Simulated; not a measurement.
Molecular dynamics on a 2×2×1 supercell (24 atoms) of CaC2 (C2/c), relaxed with r2SCAN. Forces come from PBE: a Langevin thermostat at fixed volume, 2200 K, steps of 1.5 fs. Classical nuclei, no spin polarisation; a few dozen steps show the first response, not equilibrium.

```yaml
crystal:
  lattice:
    - [6.5933377818, -4.1679283704, 0.0405482014]
    - [6.5933377818, 4.1679283704, 0.0405482014]
    - [-2.1537100132, 0.0, 7.0064745845]
  atoms:
    - { symbol: Ca, position: [0.0886053221, 0.4113946779, 0.75] }
    - { symbol: Ca, position: [0.4113946779, 0.0886053221, 0.25] }
    - { symbol: C, position: [0.2114349678, 0.0712202884, 0.5592488037] }
    - { symbol: C, position: [0.4287797116, 0.2885650322, 0.9407511963] }
    - { symbol: C, position: [0.0712202884, 0.2114349678, 0.0592488037] }
    - { symbol: C, position: [0.2885650322, 0.4287797116, 0.4407511963] }
    - { symbol: Ca, position: [0.0886053221, 0.9113946779, 0.75] }
    - { symbol: Ca, position: [0.4113946779, 0.5886053221, 0.25] }
    - { symbol: C, position: [0.2114349678, 0.5712202884, 0.5592488037] }
    - { symbol: C, position: [0.4287797116, 0.7885650322, 0.9407511963] }
    - { symbol: C, position: [0.0712202884, 0.7114349678, 0.0592488037] }
    - { symbol: C, position: [0.2885650322, 0.9287797116, 0.4407511963] }
    - { symbol: Ca, position: [0.5886053221, 0.4113946779, 0.75] }
    - { symbol: Ca, position: [0.9113946779, 0.0886053221, 0.25] }
    - { symbol: C, position: [0.7114349678, 0.0712202884, 0.5592488037] }
    - { symbol: C, position: [0.9287797116, 0.2885650322, 0.9407511963] }
    - { symbol: C, position: [0.5712202884, 0.2114349678, 0.0592488037] }
    - { symbol: C, position: [0.7885650322, 0.4287797116, 0.4407511963] }
    - { symbol: Ca, position: [0.5886053221, 0.9113946779, 0.75] }
    - { symbol: Ca, position: [0.9113946779, 0.5886053221, 0.25] }
    - { symbol: C, position: [0.7114349678, 0.5712202884, 0.5592488037] }
    - { symbol: C, position: [0.9287797116, 0.7885650322, 0.9407511963] }
    - { symbol: C, position: [0.5712202884, 0.7114349678, 0.0592488037] }
    - { symbol: C, position: [0.7885650322, 0.9287797116, 0.4407511963] }
kpoints:
  mp_grid: { grid: [2, 2, 2] }
hamiltonian:
  xc: pbe
scf:
  occupations: { method: fermi_dirac, width: 0.19 }
md:
  ensemble: nvt_langevin
  temperature: 2200
  timestep: 1.5
  n_steps: 30
  initial_velocities: maxwell_boltzmann
  seed: 7404
```

Run as `dft run input.yaml --threads 4 --pin off --max-ram 4608MiB --backend cpu --events-out ev --progress --plain --runs-dir out`.

Question: What wall time did it need on 4 threads of Arm Neoverse N1, on a shared host, and what peak of host memory did it reach?

Answer: About 3.8 min, with a peak of 1.3 GiB.

```
step  t (fs)  T (K)  free energy F from step 0 (meV/atom)  kinetic energy (meV/atom)  largest force (eV/Å)
   0       0   2108                                   0.0                      272.5                  0.63
   1     1.5   2086                                  10.0                      269.6                  4.60
   2       3   2028                                  29.1                      262.2                  7.57
   3     4.5   1995                                  38.7                      257.9                  7.00
   4       6   2032                                  39.8                      262.6                  5.15
   5     7.5   2011                                  43.3                      260.0                  4.57
   6       9   2000                                  54.7                      258.5                  3.46
   7    10.5   1898                                  73.6                      245.3                  4.78
   8      12   1773                                  96.9                      229.2                  6.10
   9    13.5   1459                                 116.8                      188.6                  7.19
  10      15   1327                                 127.7                      171.6                  7.81
  11    16.5   1347                                 132.7                      174.1                  5.61
  12      18   1329                                 141.3                      171.8                  4.11
  13    19.5   1328                                 158.7                      171.6                  4.74
  14      21   1218                                 178.5                      157.4                  5.27
  15    22.5   1182                                 191.8                      152.8                  5.73
  16      24   1090                                 197.3                      140.8                  5.98
  17    25.5   1057                                 200.4                      136.7                  5.45
  18      27   1018                                 203.4                      131.6                  4.73
  19    28.5    999                                 204.7                      129.1                  5.79
  20      30   1026                                 204.0                      132.7                  6.19
  21    31.5    977                                 203.0                      126.2                  5.87
  22      33   1056                                 199.4                      136.5                  6.35
  23    34.5   1101                                 192.4                      142.3                  7.34
  24      36   1113                                 187.3                      143.9                  7.52
  25    37.5   1256                                 184.5                      162.4                  8.40
  26      39   1434                                 181.4                      185.3                  7.34
  27    40.5   1496                                 177.3                      193.4                  7.63
  28      42   1588                                 174.5                      205.3                  6.23
  29    43.5   1727                                 177.7                      223.3                  6.31
  30      45   1899                                 185.7                      245.5                  6.15
```

The temperature starts at 2108 K, is lowest at step 21 (977 K, 31.5 fs) and ends at 1899 K. The atoms start on their lattice sites with kinetic energy alone, so much of it first passes into potential energy. By the last step the atoms have moved 0.38 Å in the root mean square, the drift of the whole cell taken out, 0.79 Å at most.

Positions (Å) and forces (eV/Å) at step 30:
```
Ca   1.810   1.336   5.345    -1.155  -1.007  -0.992
Ca   2.915  -1.194   1.870     0.318  -1.217   1.238
C    0.817  -0.867   3.693    -1.133  -0.961  -1.256
C    2.754  -0.682   6.827     0.414  -3.013   2.657
C    1.838   0.394   0.736    -1.170   2.928  -3.703
C    4.054   0.922   2.964     0.524  -1.890  -1.717
Ca   4.966   3.301   5.392     0.650   0.437  -0.268
Ca   6.051   0.815   1.309     0.177   0.729   1.549
C    3.867   1.609   3.962    -0.200   0.555   2.385
C    6.100   1.367   6.889     0.301  -4.407   1.089
C    4.575   2.938  -0.087     0.907   0.780   0.847
C    6.872   2.722   2.710     1.449   0.413   2.618
Ca   4.935  -0.998   5.577     0.296  -0.657  -1.206
Ca   5.910  -3.590   1.972    -0.019   0.690  -0.189
C    3.695  -2.706   4.250     0.322  -4.509  -4.163
C    6.023  -3.045   6.732     0.695  -1.527   2.387
C    5.136  -1.578   0.776    -1.043   2.962  -3.915
C    6.892  -1.809   3.398     0.913   5.752   1.697
Ca   8.085   1.416   5.251     0.110  -0.537   0.181
Ca   9.354  -1.567   1.805    -0.508   0.454   0.315
C    7.046  -0.519   3.818    -0.423  -5.359  -1.440
C    9.696  -0.190   6.719    -1.269  -0.917   0.403
C    8.394   0.098   0.287    -0.446   5.546  -1.116
C   10.236   0.380   3.469     0.290   4.755   2.602
```
